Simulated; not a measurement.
ZrGeSe at several levels of theory

One geometry, relaxed with PBE, and single points on it; plane waves with PAW potentials, scalar-relativistic unless the row names spin-orbit coupling. No spin polarisation. Meshes are on the primitive cell of 6 atoms. Gaps are the least over mesh and band path; pressure is positive in compression. Smearing is Gaussian, 0.10 eV.

```yaml
crystal:
  lattice:
    - [3.73008, 0.00000, 0.00000]
    - [0.00000, 3.73008, 0.00000]
    - [0.00000, 0.00000, 8.39159]
  atoms:
    - { symbol: Zr, position: [0.00000, 0.50000, 0.26181] }
    - { symbol: Zr, position: [0.50000, 0.00000, 0.73819] }
    - { symbol: Ge, position: [0.00000, 0.00000, 0.00000] }
    - { symbol: Ge, position: [0.50000, 0.50000, 0.00000] }
    - { symbol: Se, position: [0.00000, 0.50000, 0.62146] }
    - { symbol: Se, position: [0.50000, 0.00000, 0.37854] }
```

```csv
level,cutoff (eV),k mesh,gap (eV),pressure (GPa),rough cost with bands (core-min)
PBE,420,10×10×4,0,0.0,0.9
```

**Question.** What do r2SCAN, PBE with spin-orbit coupling, PBEsol give on the same cell?

**Answer.**
| level | cutoff (eV) | k mesh | gap (eV) | pressure (GPa) | rough cost with bands (core-min) |
| --- | --- | --- | --- | --- | --- |
| r2SCAN | 500 | 10×10×4 | 0 | -1.1 | 1.2 |
| PBE with spin-orbit coupling | 420 | 10×10×4 | 0 | 0.0 | 2.4 |
| PBEsol | 420 | 10×10×4 | 0 | -4.4 | 1 |

Hardware used for the timed runs behind this: one thread of Arm Neoverse V1 (where recorded). Some hosts were shared with other jobs. The program was a development build.
